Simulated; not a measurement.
Input and command of a plane-wave DFT calculation:

```yaml
crystal:
  lattice:
    - [1.9946436065, -5.1154104865, 0.0]
    - [1.9946436065, 5.1154104865, 0.0]
    - [0.0, 0.0, 5.688766558]
  atoms:
    - { symbol: "Y", position: [0.6953281624, 0.3046718376, 0.75] }
    - { symbol: "Y", position: [0.3046718376, 0.6953281624, 0.25] }
    - { symbol: Al, position: [0.0, 0.0, 0.5] }
    - { symbol: Al, position: [0.0, 0.0, 0.0] }
    - { symbol: Si, position: [0.4010078919, 0.5989921081, 0.75] }
    - { symbol: Si, position: [0.5989921081, 0.4010078919, 0.25] }
basis:
  ecutwfc: 420
kpoints:
  mp_grid: { grid: [10, 10, 6] }
hamiltonian:
  xc: pbesol
scf:
  occupations: { method: gaussian, width: 0.1 }
output:
  forces: true
  stress: true
  eigenvalues: true
  write_density: true
  write_potential: true
  elf: true
  volumetric_format: npy
relax:
  adjacent_minimum: "off"
  f_tol: 0.008
  max_steps: 50
  cell: { stress_tol: 0.08, p_target: -1.0 }
```

```bash
dft run input.yaml --threads 1 --pin off --max-ram 2560MiB --backend cpu --events-out ev --progress --plain --runs-dir out
```

Processor: Arm Neoverse V2, 1 thread, on a host shared with other jobs.

How long does it run, and how much memory does it take?

About 73 s on 1 thread of Arm Neoverse V2, on a shared host, peak memory 0.59 GiB. It solves 24 bands at 124 k points (the mesh reduced by symmetry) with about 2273 plane waves (on the last cell), in 18 SCF iterations over 4 ionic steps.
